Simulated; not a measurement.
# LaS (rocksalt): zero-pressure volume and bulk modulus with PBEsol, part 2 of 2

Aim: take the cell of LaS (rocksalt) to zero pressure with PBEsol, then fit an equation of state.

DFT PBEsol, scalar-relativistic, plane waves, PAW. The steps go on from the part before.

**5. Volume × 0.98 of the new zero**

Contents of input.yaml:

```yaml
crystal:
  lattice:
    - [0.0, 2.8836930841, 2.8836930841]
    - [2.8836930841, 0.0, 2.8836930841]
    - [2.8836930841, 2.8836930841, 0.0]
  atoms:
    - { symbol: La, position: [0.5, 0.5, 0.5] }
    - { symbol: S, position: [0.0, 0.0, 0.0] }
basis:
  ecutwfc: 420
  ecutrho_ratio: 4
kpoints:
  mp_grid: { grid: [8, 8, 8] }
hamiltonian:
  xc: pbesol
scf:
  occupations: { method: gaussian, width: 0.05 }
output:
  forces: true
  stress: true
  eigenvalues: true
```

Started as:

```console
$ dft run input.yaml --threads 4 --pin off --max-ram 6144MiB --backend cpu --events-out ev --progress --plain --runs-dir out
```

What it wrote:

```text
Warning: RAYON_NUM_THREADS=4 ignored (pool sized by the plan → 4); use --threads N
Engine: dft, aarch64-unknown-linux-gnu
Pseudopotentials: kind: paw
Pseudopotential: La, paw, valence charge 11, recommended cutoff 420 eV (normal), La.paw
Pseudopotential: S, paw, valence charge 6, recommended cutoff 420 eV (normal), S.paw
Functional definition: PBEsol
  exchange = pbesol_x
  correlation = pbesol_c
Crystal: 2 atoms, lattice volume = 47.960 Å³
Basis set: ecut = 420 eV, 941 PW (Γ), exchange–correlation on 60×60×60 points (8 copies of the dense FFT grid, shifted against one another)
Bands: 13, of which v1, the nominal top of the filled ones, is band 9 counted from 1 (8 counted from 0)
Symmetry: 48 space group operations
Space group: Fm-3m (ITA 225), of the structure as read, at distance tolerance 3.6e-5 Å
k-points: 29 of 512
Non-local potential: La, projectors of the file, l = 0: 3, l = 1: 2, l = 2: 2, l = 3: 3
Non-local potential: S, projectors of the file, l = 0: 2, l = 1: 2, l = 2: 2
PAW form: soft (Blöchl's): semilocal exchange-correlation on the pseudo side does not see the compensation charge
PAW frozen core: La, regenerated for the run's functional, and the local potential with it (the file was generated under x = pbe(κ = 0.804, μ = 0.2195149727645171), c = pbe(β = 0.06672455060314922))
PAW frozen core: S, regenerated for the run's functional, and the local potential with it (the file was generated under x = pbe(κ = 0.804, μ = 0.2195149727645171), c = pbe(β = 0.06672455060314922))
PAW one-centre angular grid: La, 590 points (default); XC on 64 Gauss nodes
PAW one-centre angular grid: S, 110 points (default); XC on 64 Gauss nodes
Initial density: superposition of atomic densities (neutral atoms: chi_scale 0, normalization atom), corrected by the library's trained network
Initial wavefunctions: pseudopotential atomic-orbital guess
Functional: x = pbesol(κ = 0.804, μ = 0.12345679012345678), c = pbesol(β = 0.046)
SCF iter   1: F=—  HF=-7050.648667 eV  |F-HF|=—  |Δ(HF+E_count)|=         —  Δρ=4.00e-3  dr2=1.25e-2  ethr=1.77e-3  ⟨swp⟩=4.5  Hψ=1914  notcnv=0
preconditioner: auto → Kerker (q_TF=auto, 2.295 Å⁻¹)  [metal: Δε(μ)=0.019 eV  Ē_g=11.737 eV  σ=0.050 eV  W_gap=0.21  n_scr=14 (ndim 8)  ℏωp=20.8 eV  f_vac=0.000  D(μ)=2.12/eV (n_scr^D=14)]
SCF iter   2: F=—  HF=-7050.645052 eV  |F-HF|=—  |Δ(HF+E_count)|=   3.62e-3  Δρ=1.90e-3  dr2=2.66e-3  ethr=7.35e-5  ⟨swp⟩=2.0  Hψ=839  notcnv=0
SCF iter   3: F=—  HF=-7050.644451 eV  |F-HF|=—  |Δ(HF+E_count)|=   6.01e-4  Δρ=4.43e-4  dr2=1.07e-4  ethr=1.56e-5  ⟨swp⟩=2.0  Hψ=600  notcnv=0  defer=3
SCF iter   4: F=—  HF=-7050.644442 eV  |F-HF|=—  |Δ(HF+E_count)|=   9.08e-6  Δρ=1.17e-4  dr2=8.18e-6  ethr=6.32e-7  ⟨swp⟩=2.2  Hψ=610  notcnv=0  defer=3
SCF iter   5: F=—  HF=-7050.644445 eV  |F-HF|=—  |Δ(HF+E_count)|=   3.30e-6  Δρ=2.83e-5  dr2=4.48e-7  ethr=4.81e-8  ⟨swp⟩=2.0  Hψ=494  notcnv=0  defer=3
SCF iter   6: F=-7050.644445 eV  HF=-7050.644445 eV  |F-HF|=5.44e-9  |Δ(HF+E_count)|=   7.75e-8  Δρ=7.01e-6  dr2=1.25e-8  ethr=5.88e-10  ⟨swp⟩=5.9  Hψ=1779  notcnv=0
SCF 1 converged in 6 iterations: F = -7050.644445 eV  dr2 = 1.25e-8
SCF converged after 6 iterations
Free energy (F): -7050.644445 eV
Harris-Foulkes:  -7050.644445 eV  (|F-HF|=5.44e-9)
Internal energy: -7050.641714 eV  (E = F + TS)
E sigma→0 (E₀):  -7050.643080 eV
Entropy (-TS):   -0.002731 eV (-1.365 meV/atom)
Fermi energy:    12.158990 eV
--- Per-component energies (eV) ---
  E_band       = -12.067541
  E_kinetic    = 302.616434
  E_local      = -370.130934  (includes V_loc(G=0)·N_el)
  E_nonlocal   = 126.523955
  E_hartree    = 118.648732
  E_xc         = -236.526701
  E_vxc        = -237.374512  (∫ρ·V_xc dr)
  E_paw        = -5913.828699  (= ΣΔE_a)
  E_vpaw       = -71.000057  (= ΣTr[D̂ρ^β])
  E_aug_tail   = 0.000001  (compensation charges beyond the density's cutoff)
  E_ewald      = -1078.175962
  E_core_change = 0.231459  (= ΣΔE_core)
  E_smearing   = -0.002731  (= −TS)
  E_closure    = -0.000000  (closes the sum)
  Σ components = -7050.644445   (vs F -7050.644445, Δ=0.00e0)
--- Forces (eV/Å), atoms counted from 1 ---
  atom   1  La     0.00000000     0.00000000     0.00000000
  atom   2  S     -0.00000000     0.00000000     0.00000000
  max |Σ_I F_I| component: 1.22e-29 eV/Å
--- Stress (GPa, compression-positive) ---
        1.893834      -0.000000       0.000000
        0.000000       1.893834      -0.000000
        0.000000      -0.000000       1.893834
  P = ⅓ Tr σ = 1.8938 GPa (18.938 kbar)
--- Band table (eV; the first three rows and the last of 29) ---
  k-point 0: bands = ["-20.6938", "-4.1754", "-4.1754", "-4.1754", "-1.7570", "8.9429", "8.9429", "8.9429", "12.3276", "12.3276", "12.3276", "13.3602", "13.3602"]
  k-point 1: bands = ["-20.6797", "-4.4886", "-4.1852", "-4.1852", "-1.4058", "8.4090", "8.6065", "8.6065", "12.2667", "12.5619", "12.5619", "13.7175", "13.7175"]
  k-point 2: bands = ["-20.6456", "-5.0504", "-4.2086", "-4.2086", "-0.7438", "7.4125", "7.9869", "7.9869", "12.4235", "13.1348", "13.1348", "14.0671", "14.0671"]
  k-point 28: bands = ["-20.5669", "-4.7976", "-4.7631", "-4.7631", "-0.9735", "7.3842", "8.5070", "8.5070", "12.6395", "12.6395", "14.0840", "14.0840", "14.1457"]
```

Wall time 0.46 s (4 threads of Arm Neoverse V2, shared host); peak memory 0.33 GiB.

Read off: volume 23.980 Å³/atom, pressure 1.89 GPa, no gap.

**6. Volume × 1.02 of the new zero**

input.yaml, as its differences from that of step 5:

```diff
@@ -2,5 +2,5 @@
   lattice:
-    - [0.0, 2.8836930841, 2.8836930841]
-    - [2.8836930841, 0.0, 2.8836930841]
-    - [2.8836930841, 2.8836930841, 0.0]
+    - [0.0, 2.9224049932, 2.9224049932]
+    - [2.9224049932, 0.0, 2.9224049932]
+    - [2.9224049932, 2.9224049932, 0.0]
   atoms:
```

Started as:

```console
$ dft run input.yaml --threads 4 --pin off --max-ram 6144MiB --backend cpu --events-out ev --progress --plain --runs-dir out
```

What it wrote:

```text
Warning: RAYON_NUM_THREADS=4 ignored (pool sized by the plan → 4); use --threads N
[... 7 set-up lines as earlier in the session ...]
Crystal: 2 atoms, lattice volume = 49.917 Å³
Basis set: ecut = 420 eV, 941 PW (Γ), exchange–correlation on 60×60×60 points (8 copies of the dense FFT grid, shifted against one another)
Bands: 13, of which v1, the nominal top of the filled ones, is band 9 counted from 1 (8 counted from 0)
[... 2 set-up lines as earlier in the session ...]
k-points: 29 of 512
[... 10 set-up lines as earlier in the session ...]
SCF iter   1: F=—  HF=-7050.649438 eV  |F-HF|=—  |Δ(HF+E_count)|=         —  Δρ=3.99e-3  dr2=1.34e-2  ethr=1.77e-3  ⟨swp⟩=4.4  Hψ=1898  notcnv=0
preconditioner: auto → Kerker (q_TF=auto, 2.280 Å⁻¹)  [metal: Δε(μ)=0.022 eV  Ē_g=11.648 eV  σ=0.050 eV  W_gap=0.24  n_scr=14 (ndim 8)  ℏωp=20.4 eV  f_vac=0.000  D(μ)=2.19/eV (n_scr^D=14)]
SCF iter   2: F=—  HF=-7050.645586 eV  |F-HF|=—  |Δ(HF+E_count)|=   3.85e-3  Δρ=1.93e-3  dr2=3.02e-3  ethr=7.87e-5  ⟨swp⟩=2.0  Hψ=842  notcnv=0
SCF iter   3: F=—  HF=-7050.644860 eV  |F-HF|=—  |Δ(HF+E_count)|=   7.26e-4  Δρ=4.40e-4  dr2=1.09e-4  ethr=1.77e-5  ⟨swp⟩=2.0  Hψ=612  notcnv=0  defer=2
SCF iter   4: F=—  HF=-7050.644854 eV  |F-HF|=—  |Δ(HF+E_count)|=   6.01e-6  Δρ=1.21e-4  dr2=9.90e-6  ethr=6.40e-7  ⟨swp⟩=1.7  Hψ=481  notcnv=0  defer=2
SCF iter   5: F=—  HF=-7050.644850 eV  |F-HF|=—  |Δ(HF+E_count)|=   3.72e-6  Δρ=3.06e-5  dr2=5.48e-7  ethr=5.82e-8  ⟨swp⟩=2.4  Hψ=496  notcnv=0  defer=2
SCF iter   6: F=-7050.644851 eV  HF=-7050.644851 eV  |F-HF|=5.33e-9  |Δ(HF+E_count)|=   1.08e-7  Δρ=8.16e-6  dr2=1.73e-8  ethr=5.88e-10  ⟨swp⟩=6.2  Hψ=1787  notcnv=0
SCF 1 converged in 6 iterations: F = -7050.644851 eV  dr2 = 1.73e-8
SCF converged after 6 iterations
Free energy (F): -7050.644851 eV
Harris-Foulkes:  -7050.644851 eV  (|F-HF|=5.33e-9)
Internal energy: -7050.642030 eV  (E = F + TS)
E sigma→0 (E₀):  -7050.643440 eV
Entropy (-TS):   -0.002821 eV (-1.410 meV/atom)
Fermi energy:    11.653099 eV
--- Per-component energies (eV) ---
  E_band       = -21.454905
  E_kinetic    = 300.684471
  E_local      = -387.958790  (includes V_loc(G=0)·N_el)
  E_nonlocal   = 126.484904
  E_hartree    = 123.334024
  E_xc         = -235.713856
  E_vxc        = -236.309584  (∫ρ·V_xc dr)
  E_paw        = -5913.810438  (= ΣΔE_a)
  E_vpaw       = -71.024024  (= ΣTr[D̂ρ^β])
  E_aug_tail   = 0.000001  (compensation charges beyond the density's cutoff)
  E_ewald      = -1063.893804
  E_core_change = 0.231459  (= ΣΔE_core)
  E_smearing   = -0.002821  (= −TS)
  E_closure    = -0.000000  (closes the sum)
  Σ components = -7050.644851   (vs F -7050.644851, Δ=0.00e0)
--- Forces (eV/Å), atoms counted from 1 ---
  atom   1  La     0.00000000     0.00000000     0.00000000
  atom   2  S     -0.00000000     0.00000000    -0.00000000
  max |Σ_I F_I| component: 6.38e-30 eV/Å
--- Stress (GPa, compression-positive) ---
       -1.695661      -0.000000       0.000000
       -0.000000      -1.695661      -0.000000
       -0.000000      -0.000000      -1.695661
  P = ⅓ Tr σ = -1.6957 GPa (-16.957 kbar)
--- Band table (eV; the first three rows and the last of 29) ---
  k-point 0: bands = ["-21.3381", "-4.8329", "-4.8329", "-4.8329", "-2.2118", "8.4294", "8.4294", "8.4294", "11.8298", "11.8298", "11.8298", "12.8136", "12.8136"]
  k-point 1: bands = ["-21.3266", "-5.0906", "-4.8417", "-4.8417", "-1.9158", "7.9104", "8.1168", "8.1168", "11.7644", "12.0511", "12.0511", "13.1266", "13.1266"]
  k-point 2: bands = ["-21.2985", "-5.5753", "-4.8627", "-4.8627", "-1.3313", "6.9479", "7.5347", "7.5347", "11.9010", "12.5832", "12.5832", "13.4105", "13.4105"]
  k-point 28: bands = ["-21.2338", "-5.3542", "-5.3416", "-5.3416", "-1.5117", "6.9434", "7.9361", "7.9361", "12.1043", "12.1043", "13.4110", "13.4110", "13.4728"]
```

Wall time 0.46 s (4 threads of Arm Neoverse V2, shared host); peak memory 0.34 GiB.

Result: volume 24.959 Å³/atom, pressure -1.70 GPa, no gap.

**7. Volume × 0.96 of the new zero**

input.yaml, as its differences from that of step 6:

```diff
@@ -2,5 +2,5 @@
   lattice:
-    - [0.0, 2.9224049932, 2.9224049932]
-    - [2.9224049932, 0.0, 2.9224049932]
-    - [2.9224049932, 2.9224049932, 0.0]
+    - [0.0, 2.8639411417, 2.8639411417]
+    - [2.8639411417, 0.0, 2.8639411417]
+    - [2.8639411417, 2.8639411417, 0.0]
   atoms:
```

Started as:

```console
$ dft run input.yaml --threads 4 --pin off --max-ram 6144MiB --backend cpu --events-out ev --progress --plain --runs-dir out
```

What it wrote:

```text
Warning: RAYON_NUM_THREADS=4 ignored (pool sized by the plan → 4); use --threads N
[... 7 set-up lines as earlier in the session ...]
Crystal: 2 atoms, lattice volume = 46.981 Å³
Basis set: ecut = 420 eV, 941 PW (Γ), exchange–correlation on 60×60×60 points (8 copies of the dense FFT grid, shifted against one another)
Bands: 13, of which v1, the nominal top of the filled ones, is band 9 counted from 1 (8 counted from 0)
[... 2 set-up lines as earlier in the session ...]
k-points: 29 of 512
[... 10 set-up lines as earlier in the session ...]
SCF iter   1: F=—  HF=-7050.630640 eV  |F-HF|=—  |Δ(HF+E_count)|=         —  Δρ=3.96e-3  dr2=1.17e-2  ethr=1.77e-3  ⟨swp⟩=4.5  Hψ=1918  notcnv=0
preconditioner: auto → Kerker (q_TF=auto, 2.303 Å⁻¹)  [metal: Δε(μ)=0.017 eV  Ē_g=11.782 eV  σ=0.050 eV  W_gap=0.19  n_scr=14 (ndim 8)  ℏωp=21.0 eV  f_vac=0.000  D(μ)=2.09/eV (n_scr^D=14)]
SCF iter   2: F=—  HF=-7050.627088 eV  |F-HF|=—  |Δ(HF+E_count)|=   3.55e-3  Δρ=1.90e-3  dr2=2.51e-3  ethr=6.91e-5  ⟨swp⟩=2.0  Hψ=844  notcnv=0
SCF iter   3: F=—  HF=-7050.626539 eV  |F-HF|=—  |Δ(HF+E_count)|=   5.49e-4  Δρ=4.33e-4  dr2=9.55e-5  ethr=1.48e-5  ⟨swp⟩=2.0  Hψ=583  notcnv=0  defer=3
SCF iter   4: F=—  HF=-7050.626534 eV  |F-HF|=—  |Δ(HF+E_count)|=   4.43e-6  Δρ=1.18e-4  dr2=8.09e-6  ethr=5.62e-7  ⟨swp⟩=2.2  Hψ=600  notcnv=0  defer=3
SCF iter   5: F=—  HF=-7050.626535 eV  |F-HF|=—  |Δ(HF+E_count)|=   5.86e-7  Δρ=2.83e-5  dr2=4.30e-7  ethr=4.76e-8  ⟨swp⟩=2.0  Hψ=495  notcnv=0  defer=3
SCF iter   6: F=-7050.626535 eV  HF=-7050.626535 eV  |F-HF|=4.97e-9  |Δ(HF+E_count)|=   6.73e-8  Δρ=6.53e-6  dr2=1.11e-8  ethr=5.88e-10  ⟨swp⟩=5.8  Hψ=1765  notcnv=0
SCF 1 converged in 6 iterations: F = -7050.626535 eV  dr2 = 1.11e-8
SCF converged after 6 iterations
Free energy (F): -7050.626535 eV
Harris-Foulkes:  -7050.626535 eV  (|F-HF|=4.97e-9)
Internal energy: -7050.623853 eV  (E = F + TS)
E sigma→0 (E₀):  -7050.625194 eV
Entropy (-TS):   -0.002682 eV (-1.341 meV/atom)
Fermi energy:    12.425237 eV
--- Per-component energies (eV) ---
  E_band       = -7.103952
  E_kinetic    = 303.665099
  E_local      = -360.931099  (includes V_loc(G=0)·N_el)
  E_nonlocal   = 126.558024
  E_hartree    = 116.269001
  E_xc         = -236.959179
  E_vxc        = -237.940593  (∫ρ·V_xc dr)
  E_paw        = -5913.845267  (= ΣΔE_a)
  E_vpaw       = -70.993711  (= ΣTr[D̂ρ^β])
  E_aug_tail   = 0.000002  (compensation charges beyond the density's cutoff)
  E_ewald      = -1085.611893
  E_core_change = 0.231459  (= ΣΔE_core)
  E_smearing   = -0.002682  (= −TS)
  E_closure    = 0.000000  (closes the sum)
  Σ components = -7050.626535   (vs F -7050.626535, Δ=0.00e0)
--- Forces (eV/Å), atoms counted from 1 ---
  atom   1  La     0.00000000    -0.00000000    -0.00000000
  atom   2  S     -0.00000000     0.00000000    -0.00000000
  max |Σ_I F_I| component: 7.43e-30 eV/Å
--- Stress (GPa, compression-positive) ---
        4.008136      -0.000000      -0.000000
       -0.000000       4.008136       0.000000
       -0.000000       0.000000       4.008136
  P = ⅓ Tr σ = 4.0081 GPa (40.081 kbar)
--- Band table (eV; the first three rows and the last of 29) ---
  k-point 0: bands = ["-20.3558", "-3.8291", "-3.8291", "-3.8291", "-1.5133", "9.2161", "9.2161", "9.2161", "12.5897", "12.5897", "12.5897", "13.6483", "13.6483"]
  k-point 1: bands = ["-20.3403", "-4.1748", "-3.8395", "-3.8395", "-1.1300", "8.6745", "8.8667", "8.8667", "12.5309", "12.8307", "12.8307", "14.0282", "14.0282"]
  k-point 2: bands = ["-20.3026", "-4.7788", "-3.8642", "-3.8642", "-0.4264", "7.6604", "8.2270", "8.2270", "12.6985", "13.4244", "13.4244", "14.4132", "14.4132"]
  k-point 28: bands = ["-20.2156", "-4.5096", "-4.4615", "-4.4615", "-0.6835", "7.6187", "8.8141", "8.8141", "12.9213", "12.9213", "14.4395", "14.4395", "14.5011"]
```

Run time: 0.46 s. Hardware: 4 threads of Arm Neoverse V2, shared host; peak memory 0.33 GiB.

Result: volume 23.491 Å³/atom, pressure 4.01 GPa, a metal on this mesh.

**8. Volume × 1.04 of the new zero**

input.yaml, as its differences from that of step 7:

```diff
@@ -2,5 +2,5 @@
   lattice:
-    - [0.0, 2.8639411417, 2.8639411417]
-    - [2.8639411417, 0.0, 2.8639411417]
-    - [2.8639411417, 2.8639411417, 0.0]
+    - [0.0, 2.9413821807, 2.9413821807]
+    - [2.9413821807, 0.0, 2.9413821807]
+    - [2.9413821807, 2.9413821807, 0.0]
   atoms:
```

Started as:

```console
$ dft run input.yaml --threads 4 --pin off --max-ram 6144MiB --backend cpu --events-out ev --progress --plain --runs-dir out
```

What it wrote:

```text
Warning: RAYON_NUM_THREADS=4 ignored (pool sized by the plan → 4); use --threads N
[... 7 set-up lines as earlier in the session ...]
Crystal: 2 atoms, lattice volume = 50.896 Å³
Basis set: ecut = 420 eV, 965 PW (Γ), exchange–correlation on 60×60×60 points (8 copies of the dense FFT grid, shifted against one another)
Bands: 13, of which v1, the nominal top of the filled ones, is band 9 counted from 1 (8 counted from 0)
[... 2 set-up lines as earlier in the session ...]
k-points: 29 of 512
[... 10 set-up lines as earlier in the session ...]
SCF iter   1: F=—  HF=-7050.634599 eV  |F-HF|=—  |Δ(HF+E_count)|=         —  Δρ=4.04e-3  dr2=1.43e-2  ethr=1.77e-3  ⟨swp⟩=4.3  Hψ=1888  notcnv=0
preconditioner: auto → Kerker (q_TF=auto, 2.273 Å⁻¹)  [metal: Δε(μ)=0.024 eV  Ē_g=11.605 eV  σ=0.050 eV  W_gap=0.25  n_scr=14 (ndim 8)  ℏωp=20.2 eV  f_vac=0.000  D(μ)=2.23/eV (n_scr^D=14)]
SCF iter   2: F=—  HF=-7050.630546 eV  |F-HF|=—  |Δ(HF+E_count)|=   4.05e-3  Δρ=1.92e-3  dr2=3.14e-3  ethr=8.40e-5  ⟨swp⟩=2.1  Hψ=844  notcnv=0
SCF iter   3: F=—  HF=-7050.629779 eV  |F-HF|=—  |Δ(HF+E_count)|=   7.66e-4  Δρ=4.51e-4  dr2=1.22e-4  ethr=1.84e-5  ⟨swp⟩=2.0  Hψ=612  notcnv=0  defer=2
SCF iter   4: F=—  HF=-7050.629772 eV  |F-HF|=—  |Δ(HF+E_count)|=   7.84e-6  Δρ=1.19e-4  dr2=9.53e-6  ethr=7.16e-7  ⟨swp⟩=2.0  Hψ=530  notcnv=0  defer=1
SCF iter   5: F=—  HF=-7050.629767 eV  |F-HF|=—  |Δ(HF+E_count)|=   4.19e-6  Δρ=3.08e-5  dr2=5.64e-7  ethr=5.61e-8  ⟨swp⟩=2.0  Hψ=580  notcnv=0  defer=2
SCF iter   6: F=-7050.629768 eV  HF=-7050.629768 eV  |F-HF|=5.18e-9  |Δ(HF+E_count)|=   1.22e-7  Δρ=8.08e-6  dr2=1.73e-8  ethr=5.88e-10  ⟨swp⟩=6.1  Hψ=1780  notcnv=0
SCF 1 converged in 6 iterations: F = -7050.629768 eV  dr2 = 1.73e-8
SCF converged after 6 iterations
Free energy (F): -7050.629768 eV
Harris-Foulkes:  -7050.629768 eV  (|F-HF|=5.18e-9)
Internal energy: -7050.626906 eV  (E = F + TS)
E sigma→0 (E₀):  -7050.628337 eV
Entropy (-TS):   -0.002862 eV (-1.431 meV/atom)
Fermi energy:    11.412531 eV
--- Per-component energies (eV) ---
  E_band       = -25.897902
  E_kinetic    = 299.794222
  E_local      = -396.602814  (includes V_loc(G=0)·N_el)
  E_nonlocal   = 126.479067
  E_hartree    = 125.640823
  E_xc         = -235.331604
  E_vxc        = -235.808337  (∫ρ·V_xc dr)
  E_paw        = -5913.808278  (= ΣΔE_a)
  E_vpaw       = -71.041462  (= ΣTr[D̂ρ^β])
  E_aug_tail   = 0.000001  (compensation charges beyond the density's cutoff)
  E_ewald      = -1057.029782
  E_core_change = 0.231459  (= ΣΔE_core)
  E_smearing   = -0.002862  (= −TS)
  E_closure    = -0.000000  (closes the sum)
  Σ components = -7050.629768   (vs F -7050.629768, Δ=0.00e0)
--- Forces (eV/Å), atoms counted from 1 ---
  atom   1  La     0.00000000     0.00000000     0.00000000
  atom   2  S     -0.00000000     0.00000000     0.00000000
  max |Σ_I F_I| component: 8.35e-30 eV/Å
--- Stress (GPa, compression-positive) ---
       -3.214142      -0.000000       0.000000
       -0.000000      -3.214142       0.000000
        0.000000       0.000000      -3.214142
  P = ⅓ Tr σ = -3.2141 GPa (-32.141 kbar)
--- Band table (eV; the first three rows and the last of 29) ---
  k-point 0: bands = ["-21.6454", "-5.1453", "-5.1453", "-5.1453", "-2.4244", "8.1879", "8.1879", "8.1879", "11.5930", "11.5930", "11.5930", "12.5540", "12.5540"]
  k-point 1: bands = ["-21.6349", "-5.3794", "-5.1536", "-5.1536", "-2.1521", "7.6760", "7.8861", "7.8861", "11.5255", "11.8081", "11.8081", "12.8453", "12.8453"]
  k-point 2: bands = ["-21.6093", "-5.8292", "-5.1735", "-5.1735", "-1.6033", "6.7298", "7.3215", "7.3215", "11.6527", "12.3204", "12.3204", "13.0988", "13.0988"]
  k-point 28: bands = ["-21.5506", "-5.6230", "-5.6192", "-5.6192", "-1.7617", "6.7361", "7.6706", "7.6706", "11.8497", "11.8497", "13.0923", "13.0923", "13.1539"]
```

Run time: 0.47 s. Hardware: 4 threads of Arm Neoverse V2, shared host; peak memory 0.34 GiB.

In short: volume 25.448 Å³/atom, pressure -3.21 GPa, no gap.

**9. Energy and pressure against volume**

Energies have the smearing extrapolated to zero and count from the lowest point.

```tsv
volume (Å³/atom)	energy (meV/atom)	pressure (GPa)
23.491	11.77	4.01
23.980	2.83	1.89
24.469	0.00	0.00
24.959	2.65	-1.70
25.448	10.20	-3.21
```

volume (Å³/atom), energy (meV/atom) and a bar:
```
    23.49       11.8 ##############################
    23.98        2.8 #######
    24.47        0.0 
    24.96        2.6 #######
    25.45       10.2 ##########################
```

**10. Summary of results**

This closing draws on all 2 parts.

```
       quantity           value
             V0  24.468 Å³/atom
             B0          90 GPa
gap on the mesh    none (metal)
    time in all           3.2 s
```

PBEsol puts the minimum at 24.47 Å³/atom, -1.8 % from the cell given, which stood at 1.8 GPa under PBE, with a bulk modulus of 90 GPa. A measured lattice constant a of LaS is 5.852 Å (powder; “Elastic constants and high-pressure structural transitions in lanthanum monochalcogenides from experiment and theory”, 2007, arxiv:cond-mat/0701778); the calculated 5.806 Å misses it by -0.8 %. The calculation is for 0 K without zero-point motion. The PAW datasets were made for PBE. Spin polarisation wasn't allowed in this run.
